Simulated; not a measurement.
InP with Se replacing P, one structure, two calculations

Cell: a supercell of InP (zinc blende type, F-43m) built from an entry of the Crystallography Open Database (COD), with the ions relaxed around the defect (PBE).

Space group F-43m (No. 216); a = 17.5830 Å.

| site | Wyckoff | site symmetry | x | y | z |
| --- | --- | --- | --- | --- | --- |
| In1 | 16e | .3m | 0.4115 | 0.0885 | 0.4115 |
| In3 | 24g | 2.mm | 0.7500 | 0.0838 | 0.7500 |
| In5 | 48h | ..m | 0.7511 | 0.9169 | 0.5831 |
| In14 | 4d | -43m | 0.7500 | 0.7500 | 0.7500 |
| In18 | 16e | .3m | 0.0832 | 0.5832 | 0.9168 |
| Se | 4a | -43m | 0.5000 | 0.0000 | 0.5000 |
| P29 | 48h | ..m | 0.6672 | 0.9988 | 0.6672 |
| P32 | 16e | .3m | 0.8332 | 0.8332 | 0.6668 |
| P36 | 16e | .3m | 0.1665 | 0.6665 | 0.8335 |
| P42 | 24f | 2.mm | 0.0000 | 0.6663 | 0.0000 |

One atom of each set is listed; the run and its k-mesh use a cell of 54 atoms with edges of 12.43, 12.43, 12.43 Å.

First run. All values are calculated (DFT, PBE, plane waves and PAW, scalar-relativistic, 420 eV cutoff, Γ-centred 2×2×2 k-points, Fermi–Dirac smearing 0.01 eV, cell charge +1), not measured.

```tsv
site	V_zz (10²¹ V/m²)	η
In1	16.20	0.00
In3	0.96	0.61
In5	-1.15	0.77
In18	0.19	0.00
Se	0.00	–
P29	0.80	0.27
P32	-0.080	0.00
P36	-0.14	0.00
P42	0.14	0.94
```

Second run. The same atoms and settings, except that the functional is r2SCAN and the cutoff is 500 eV.

(1) Given the first result, estimate the second.

Results:

(1) 

| site | V_zz | η | change of V_zz |
| --- | --- | --- | --- |
| In1 | 16.85 | 0.00 | +0.65 |
| In3 | 0.97 | 0.63 | +0.01 |
| In5 | -1.18 | 0.77 | -0.03 |
| In18 | 0.20 | 0.00 | +0.01 |
| Se | 0.00 | – | 0.00 |
| P29 | 0.81 | 0.28 | +0.01 |
| P32 | -0.081 | 0.00 | 0.00 |
| P36 | -0.14 | 0.00 | 0.00 |
| P42 | 0.13 | 0.94 | -0.01 |

The largest change of V_zz is on In1, from 16.20 to 16.85. In per cent, |V_zz| changes by +1 to +4 on In, +1 on P (all sites that start above 0.5). Other sites without a gradient aren't listed.

The defect repeats with the cell of 54 atoms, so it feels its images: sites between two images don't show the values beside a lone defect, and zeros or small values of η there can come from the images' arrangement. The relaxation keeps the site symmetry -43m of the start, so the impurity can't leave its site; a start off the site could end lower. A uniform background compensates the cell's charge. Without spin–orbit coupling (the program notes it for In) the gradients can shift by some per cent, and by up to a factor of two, as the program warns.
For the first run: With a gap of 0.7 eV on this mesh, small gradients can still move by 0.1 × 10²¹ V/m² or more as the k-mesh gets denser.

Of two timed runs behind this (inputs of 54 atoms), the shorter took 52 s of wall time and the longer 70 s, on 4 threads of AMD EPYC 9R14 (Zen 4). Launch command: `dft run input.yaml --threads 4 --pin off --max-ram 8192MiB --backend cpu --events-out ev --progress --plain --runs-dir out`. The hosts were shared, so the times are rough. The program was a development build.
